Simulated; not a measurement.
Cell and atoms are relaxed with the symmetry kept. Start:

```xyz
4
Lattice="3.8800 0.0000 0.0000 0.0000 3.8800 0.0000 0.0000 0.0000 3.8800" Properties=species:S:1:pos:R:3 pbc="T T T"
Nb    0.0000    0.0000    0.0000
Ru    0.0000    1.9400    1.9400
Ru    1.9400    0.0000    1.9400
Ru    1.9400    1.9400    0.0000
```

Computed with DFT PBEsol, scalar-relativistic, plane waves, PAW.

Settings: cutoff 420 eV, Γ-centred mesh 12×12×12 on the computed 4-atom cell, Gaussian smearing of 0.10 eV; no spin polarisation.

Problem. What does it relax to?

Solution. The volume decreases by 0.32 Å³/atom to 14.28 Å³/atom, and the energy falls by 6.5 meV/atom. Final structure:
```yaml
crystal:
  lattice:
    - [3.85113, 0.00000, 0.00000]
    - [0.00000, 3.85113, 0.00000]
    - [0.00000, 0.00000, 3.85113]
  atoms:
    - { symbol: Nb, position: [0.00000, 0.00000, 0.00000] }
    - { symbol: Ru, position: [0.00000, 0.50000, 0.50000] }
    - { symbol: Ru, position: [0.50000, 0.00000, 0.50000] }
    - { symbol: Ru, position: [0.50000, 0.50000, 0.00000] }
```

Cost: a run of the PBEsol cell relaxation behind this (4 atoms in its input) took 43 s (wall time) on one thread of Arm Neoverse V2, with a peak memory of 0.42 GiB. The host was shared, so the time is rough. The program was a development build.
